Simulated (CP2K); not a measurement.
Runs of CP2K 2026.2 on FeO (Wuestite). Symmetry: Fm-3m, No. 225, cubic system. The conventional cell has a = 4.311 Å, b = 4.311 Å, c = 4.311 Å, α = 90.00°, β = 90.00°, γ = 90.00°. Fe (site symmetry m-3m) is surrounded by 6 O at 2.16 Å. O (site symmetry m-3m) is surrounded by 6 Fe at 2.16 Å. 

```tsv
level	potentials or basis	smearing	EPS_DEFAULT	NGRIDS	points a segment of the path (NPOINTS)	bands added on the path	CUTOFF of the grids	pressure (GPa)	moment (μB)
PBEsol	POTENTIAL_UZH Fe GTH-PBE-q16, O GTH-PBE-q6; TZVP-MOLOPT-PBE-GTH basis	fermi-dirac 0.1 eV	1.0E-9	4	6	6	600 Ry	-7.4	4.00
LDA	GTH_POTENTIALS Fe GTH-PADE-q16, O GTH-PADE-q6; TZVP-MOLOPT-PBE-GTH basis	fermi-dirac 0.05 eV	1.0E-9	5	8	4	600 Ry	-15.2	4.00
r2SCAN	POTENTIAL_UZH Fe GTH-SCAN-q16, O GTH-SCAN-q6; TZVP-MOLOPT-SCAN-GTH basis	fermi-dirac 0.0259 eV	1.0E-10	5	10	4	850 Ry	-6.7	4.00
PBE	POTENTIAL_UZH Fe GTH-PBE-q16, O GTH-PBE-q6; TZVP-MOLOPT-PBE-GTH basis	fermi-dirac 0.05 eV	1.0E-9	5	10	2	600 Ry	(a)	4.00
```

Alike in all rows: task band structure; spin collinear, ferromagnetic start; cell as given; k mesh 11 × 11 × 11.

Task: Fill in the values left out.

Result: (a) 0.4.

Caveats: the basis of atomic orbitals isn't converged, which shifts pressures, moduli and gaps; a cell with one magnetic atom can't hold antiferromagnetic order, which such compounds often take; the potentials were made for another functional, which shifts forces and pressure (some runs).

Wall time of the runs with 2 atoms in the input: LDA band structure, 2.3 min; PBE band structure, 2.3 min; PBEsol band structure, 2.5 min; r2SCAN band structure, 4.9 min. They ran on 2 threads of Arm Neoverse V2. Launch command: `OMP_NUM_THREADS=2 cp2k.psmp -i feo_bands.inp -o feo_bands.out`. This isn't a like-for-like benchmark. The hosts were shared with other jobs, which can slow a run.
